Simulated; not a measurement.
**B₅H₉: do the settings matter for the field gradients?**

Cell: a Materials Project structure (computed, not necessarily an observed phase), atoms as given.

Space group I4mm (No. 107); a = 7.2459, c = 5.3101 Å.

| site | Wyckoff | site symmetry | x | y | z |
| --- | --- | --- | --- | --- | --- |
| B1 | 2a | 4mm | 0.0000 | 0.0000 | 0.7696 |
| B2 | 8d | .m. | 0.0000 | 0.8256 | 0.9811 |
| H6 | 2a | 4mm | 0.0000 | 0.0000 | 0.5469 |
| H7 | 8d | .m. | 0.0000 | 0.6635 | 0.9553 |
| H11 | 8c | ..m | 0.8686 | 0.8686 | 0.1502 |

One atom of each set is listed; the run and its k-mesh use a cell of 14 atoms with edges of 5.77, 5.77, 5.77 Å.

Reference run. All values are calculated (DFT, PBE, plane waves and PAW, scalar-relativistic, 420 eV cutoff, Γ-centred 7×7×7 k-points, Fermi–Dirac smearing 0.05 eV), not measured.

Task: The input is changed as follows: `kpoints.mp_grid.grid`: [7, 7, 7] → [2, 2, 2]. What happens to V_zz (10²¹ V/m²) and η?

Result: 

```tsv
site	V_zz reference	η reference	V_zz changed	η changed
B1	-0.48	0.00	-0.50	0.00
B2	-1.92	0.51	-1.92	0.52
H6	2.18	0.00	2.18	0.00
H7	2.08	0.05	2.08	0.05
H11	-0.97	0.04	-0.97	0.04
```

No V_zz moves by more than 0.02. SCF iterations: 7 and 6. In the changed run the k-mesh is coarser than the standard one, yet the gradients stay close to the reference.

Of two timed runs behind this (inputs of 14 atoms), the shorter took 2.4 s of wall time and the longer 22 s, on one thread of Arm Neoverse V1. Launch command: `dft run input.yaml --threads 1 --pin off --max-ram 2560MiB --backend cpu --events-out ev --progress --plain --runs-dir out`. The hosts were shared with other jobs. The program was a development build.
